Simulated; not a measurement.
LaSb under changes of volume

One of the cells (34.170 Å³/atom); the others are scaled copies at fixed shape and fractional positions:

```
La Sb
1.0
     0.00000    3.24500    3.24500
     3.24500    0.00000    3.24500
     3.24500    3.24500    0.00000
La Sb
1 1
Cartesian
  0.0000 0.0000 0.0000
  3.2450 3.2450 3.2450
```

- Program: an electronic-structure code
- Functional: PBEsol
- Potentials or basis: built-in PAW
- Cutoff: 420 eV (not typed: the program's choice for these potentials)
- k mesh: 7 × 7 × 7
- Occupations: fermi-dirac, width 0.05 eV
- Spin: no spin polarisation

| volume (Å³/atom) | energy over the lowest point (meV/atom) | pressure (GPa) |
| --- | --- | --- |
| 32.120 | 12.70 | 2.8 |
| 32.803 | 3.51 | 1.5 |
| 33.487 | 0.00 | 0.2 |
| 34.170 | 1.62 | -0.9 |
| 34.853 | ? | ? |
| 35.537 | 18.16 | -2.9 |
| 36.220 | 32.18 | -3.7 |

What does the run at 34.853 Å³/atom give?

Energy over the lowest point 7.84 meV/atom; pressure -2.0 GPa.

Worked out: A Birch-Murnaghan fit of order 3 (a polynomial in V^(-2/3)) to the other rows has its minimum at 33.60 Å³/atom with B0 = V·E''(V) = 58 GPa and B' = 4.3. It gives 7.82 meV/atom at 34.853 Å³/atom, against the run's 7.84, and -dE/dV = -2.0 GPa, against -2.0.

Energies are extrapolated to zero smearing.

Caveats: the PAW data sets come from PBE, with cores solved anew for the run's functional, which leaves a small shift of forces and pressure.

Timing: 7 timed runs behind this (PBEsol single point; inputs of 2 atoms) needed 1.3 to 1.8 s of wall time each (median 1.6 s), on one thread of Intel Xeon at 2.3 GHz. Launch command: `dft run input.yaml --threads 1 --pin off --max-ram 3584MiB --backend cpu --events-out ev --progress --plain --runs-dir out`. The hosts were shared, so the times are rough. The program was a development build.
